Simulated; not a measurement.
ZnCdTe₂ (I-42d) at 2 levels of theory

One geometry, relaxed with PBE; plane waves with PAW potentials, scalar-relativistic. No spin polarisation. Gaps are the least over mesh and band path; pressure is positive in compression.

```yaml
crystal:
  lattice:
    - [-3.20816, 3.20816, 6.35453]
    - [3.20816, -3.20816, 6.35453]
    - [3.20816, 3.20816, -6.35453]
  atoms:
    - { symbol: Zn, position: [0.75000, 0.25000, 0.50000] }
    - { symbol: Zn, position: [0.00000, 0.00000, 0.00000] }
    - { symbol: Cd, position: [0.25000, 0.75000, 0.50000] }
    - { symbol: Cd, position: [0.50000, 0.50000, 0.00000] }
    - { symbol: Te, position: [0.64855, 0.62500, 0.52355] }
    - { symbol: Te, position: [0.10145, 0.12500, 0.47645] }
    - { symbol: Te, position: [0.87500, 0.35145, 0.97645] }
    - { symbol: Te, position: [0.37500, 0.89855, 0.02355] }
```

```
level  cutoff (eV)  k mesh  gap (eV)  pressure (GPa)
  PBE          420   6×6×6      0.78             0.0
```

**Question.** What comes out on the same cell with r2SCAN?

**Answer.**
```
 level  cutoff (eV)  k mesh  gap (eV)  pressure (GPa)
r2SCAN          500   6×6×6      1.30            -1.3
```

Spin-orbit coupling matters for the bands of heavy elements and is left out.

It was relaxed from a Materials Project cell.

Wall times with 8 atoms in the input, where recorded: PBE cell relaxation, 1.8 min; PBE single point, 3.9 min; r2SCAN single point, 5.9 min. They ran on one thread of Intel Xeon 6975P-C (Granite Rapids). This isn't a like-for-like benchmark. The hosts were shared, so the times are rough. The program was a development build.
